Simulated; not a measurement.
Wanted: the native input for a run.

| Quantity | Value |
| --- | --- |
| Task | single point |
| Functional | PBE |
| Potentials or basis | all-electron LAPW, scalar-relativistic |
| Cutoff | 174 eV (chosen from the basis error) |
| Basis error allowed | 0.001 eV/atom |
| k mesh | 8 × 8 × 8 |
| Occupations | gaussian, width 0.02 eV |
| Spin | no spin polarisation |

ScAl:

```
CELL_PARAMETERS angstrom
3.37035 0.00000 0.00000
0.00000 3.37035 0.00000
0.00000 0.00000 3.37035
ATOMIC_POSITIONS crystal
Sc 0.50000 0.50000 0.50000
Al 0.00000 0.00000 0.00000
```

The cell comes from a database or a generator and needn't be the stable form of this composition.

These files were run (other wordings do the same):

input.yaml

```yaml
crystal:
  lattice:
    - [3.37034897, 0.0, 0.0]
    - [0.0, 3.37034897, 0.0]
    - [0.0, 0.0, 3.37034897]
  atoms:
    - { symbol: Sc, position: [0.5, 0.5, 0.5] }
    - { symbol: Al, position: [0.0, 0.0, 0.0] }
kpoints:
  mp_grid: { grid: [8, 8, 8] }
scf:
  occupations: { method: gaussian, width: 0.02 }
hamiltonian:
  xc: pbe
  pseudopotentials: { kind: all_electron, lapw: { basis_error: 0.001 } }
output:
  forces: true
  stress: true
  eigenvalues: true
```

Potentials or basis: all-electron LAPW, scalar-relativistic.

Launch:

```sh
$ dft run input.yaml --threads 1 --pin off --max-ram 3072MiB --backend cpu --events-out ev --progress --plain --runs-dir out
```

Results of the run:

| Property | Result |
| --- | --- |
| Pressure | 0.5 GPa |
| Band gap on the k mesh | none (metal or under the smearing width) |

Wall time 3.5 s on 1 thread of Arm Neoverse V2, with other jobs on the host, peak memory 0.24 GiB.
